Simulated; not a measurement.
## Ti2Ag under changes of volume

One of the cells (17.095 Å³/atom); the others are scaled copies at fixed shape and fractional positions:

```
Ag Ti
1.0
    -1.47266    1.47266    5.91196
     1.47266   -1.47266    5.91196
     1.47266    1.47266   -5.91196
Ag Ti
1 2
Direct
  0.00000 0.00000 0.00000
  0.67151 0.67151 0.00000
  0.32849 0.32849 0.00000
```

The cell comes from a database or a generator and needn't be the stable form of this composition.

```yaml
Program: an electronic-structure code
Functional: r2SCAN
Potentials_or_basis: built-in PAW
Cutoff: "500 eV (not typed: the program's choice for these potentials)"
k_mesh: 13 × 13 × 13
Occupations: fermi-dirac, width 0.05 eV
Spin: no spin polarisation
```

| volume (Å³/atom) | energy over the lowest point (meV/atom) | pressure (GPa) | largest force (eV/Å) |
| --- | --- | --- | --- |
| 16.070 | 25.79 | 8.6 | 0.159 |
| 16.412 | 10.93 | 5.4 | 0.114 |
| 16.753 | 2.55 | 2.5 | 0.068 |
| 17.095 | 0.00 | -0.1 | 0.022 |
| 17.437 | 2.71 | -2.4 | 0.024 |
| 17.779 | ? | ? | ? |
| 18.121 | 21.84 | -6.4 | 0.116 |

**Question.** What does the run at 17.779 Å³/atom give?

**Answer.** Energy over the lowest point 10.14 meV/atom; pressure -4.5 GPa; largest force 0.070 eV/Å.

Worked out: A Birch-Murnaghan fit of order 3 (a polynomial in V^(-2/3)) to the other rows has its minimum at 17.08 Å³/atom with B0 = V·E''(V) = 123 GPa and B' = 4.3 at fixed shape and positions, which overstates the stiffness. It gives 10.14 meV/atom at 17.779 Å³/atom, against the run's 10.14, and -dE/dV = -4.5 GPa, against -4.5.

Energies are extrapolated to zero smearing.

Caveats: the PAW data sets come from PBE, with cores solved anew for the run's functional, which leaves a small shift of forces and pressure.

Timing: 7 timed runs behind this (r2SCAN single point; inputs of 3 atoms) needed 19 to 32 s of wall time each (median 23 s), on 2 threads of Arm Neoverse V1. Launch command: `dft run input.yaml --threads 2 --pin off --max-ram 5632MiB --backend cpu --events-out ev --progress --plain --runs-dir out`. The hosts were shared, and the program was a development build.
